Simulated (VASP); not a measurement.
The system is SiP2.

```
Si P
1.0
     5.68200    0.00000    0.00000
     0.00000    5.68200    0.00000
     0.00000    0.00000    5.68200
Si P
4 8
Direct
  0.00000 0.00000 0.00000
  0.50000 0.00000 0.50000
  0.50000 0.50000 0.00000
  0.00000 0.50000 0.50000
  0.38000 0.38000 0.38000
  0.12000 0.62000 0.88000
  0.88000 0.12000 0.62000
  0.62000 0.88000 0.12000
  0.62000 0.62000 0.62000
  0.88000 0.38000 0.12000
  0.12000 0.88000 0.38000
  0.38000 0.12000 0.88000
```

| Item | Value |
| --- | --- |
| Program | VASP 6.6.1 |
| Task | relaxation of cell and atoms |
| Functional | PBE |
| Potentials or basis | VASP PAW PBE potentials, release 64 (Si, P) |
| Cutoff | 520 eV |
| k mesh | 6 × 6 × 6 |
| Occupations | gaussian, width 0.1 eV |
| Spin | no spin polarisation |

At the start: pressure 2.0 GPa; volume 15.29 Å³/atom.

Problem. Where does the relaxation end?

Solution. Over 6 steps the energy falls by 67.3 meV/atom and the volume is 15.77 Å³/atom (+3.2 %); space group Pa-3 (No. 205, to 0.05 Å).

Step by step:
```tsv
step	energy change (eV)	largest force (eV/Å)	pressure (GPa)	volume (Å³)
1	0.0000	1.5389	2.02	183.44
2	-0.7081	0.6773	-0.54	188.61
3	-0.8012	0.0656	-1.12	191.04
4	-0.8013	0.1370	1.01	187.84
5	-0.8077	0.0338	-0.07	189.42
6	-0.8079	0.0025	0.00	189.23
```

Final structure:
```yaml
crystal:
  lattice:
    - [5.74110, 0.00000, 0.00000]
    - [0.00000, 5.74110, 0.00000]
    - [0.00000, 0.00000, 5.74110]
  atoms:
    - { symbol: Si, position: [0.00000, 0.00000, 0.00000] }
    - { symbol: Si, position: [0.50000, 0.00000, 0.50000] }
    - { symbol: Si, position: [0.50000, 0.50000, 0.00000] }
    - { symbol: Si, position: [0.00000, 0.50000, 0.50000] }
    - { symbol: P, position: [0.39112, 0.39112, 0.39112] }
    - { symbol: P, position: [0.10888, 0.60888, 0.89112] }
    - { symbol: P, position: [0.89112, 0.10888, 0.60888] }
    - { symbol: P, position: [0.60888, 0.89112, 0.10888] }
    - { symbol: P, position: [0.60888, 0.60888, 0.60888] }
    - { symbol: P, position: [0.89112, 0.39112, 0.10888] }
    - { symbol: P, position: [0.10888, 0.89112, 0.39112] }
    - { symbol: P, position: [0.39112, 0.10888, 0.89112] }
```

The PBE cell relaxation behind this (12 atoms in its input) took 1.7 min on 8 MPI ranks of AMD EPYC 7R13 (Zen 3). The command was `mpirun -np 8 vasp_std > vasp.out`. The host was shared, so the time is rough.
